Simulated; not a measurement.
Li14P2N6O3, one structure, two calculations

Cell: a computed structure from the Materials Project (it need not be an observed phase), atoms as given.

Space group P-3 (No. 147); a = 5.6986, c = 8.0720 Å, γ = 120.00°.

| site | Wyckoff | site symmetry | x | y | z |
| --- | --- | --- | --- | --- | --- |
| Li1 | 6g | 1 | 0.3784 | 0.0827 | 0.0910 |
| Li7 | 6g | 1 | 0.0429 | 0.3528 | 0.5892 |
| Li13 | 2c | 3.. | 0.0000 | 0.0000 | 0.2497 |
| P | 2d | 3.. | 0.6667 | 0.3333 | 0.7741 |
| N | 6g | 1 | 0.3769 | 0.0713 | 0.8258 |
| O23 | 2d | 3.. | 0.6667 | 0.3333 | 0.5536 |
| O25 | 1b | -3.. | 0.0000 | 0.0000 | 0.5000 |

One atom of each set is listed.

First run. Method: Kohn–Sham DFT, PBE, plane waves and PAW, scalar-relativistic, 420 eV cutoff, Γ-centred 5×5×3 k-points, Fermi–Dirac smearing 0.02 eV.

```tsv
site	V_zz (10²¹ V/m²)	η
Li1	0.13	0.76
Li7	0.23	0.89
Li13	0.057	0.00
P	8.64	0.00
N	3.19	0.24
O23	7.42	0.00
O25	-1.16	0.00
```

Second run. The same atoms and settings, except that the functional is r2SCAN and the cutoff is 500 eV.

Problem. Given the first result, estimate the second.

Solution. 

```
site   V_zz     η  change of V_zz
 Li1   0.14  0.75           +0.01
 Li7   0.24  0.88           +0.01
Li13  0.055  0.00            0.00
   P   8.98  0.00           +0.34
   N   3.33  0.25           +0.14
 O23   7.73  0.00           +0.31
 O25  -1.23  0.00           -0.07
```

The largest change of V_zz is on P, from 8.64 to 8.98. In per cent, |V_zz| changes by +4 on P, +4 on N, +4 to +6 on O (all sites that start above 0.5).

With these PAW files V_zz is typically within 2 to 3 % of all-electron values, but misses above 10 % occur on Li.

Run times: of two timed runs behind this (inputs of 25 atoms), the shorter took 30 s of wall time and the longer 67 s, on one thread of Arm Neoverse V1. Launch command: `dft run input.yaml --threads 1 --pin off --max-ram 2560MiB --backend cpu --events-out ev --progress --plain --runs-dir out`. The hosts were shared, so the times are rough. The program was a development build.
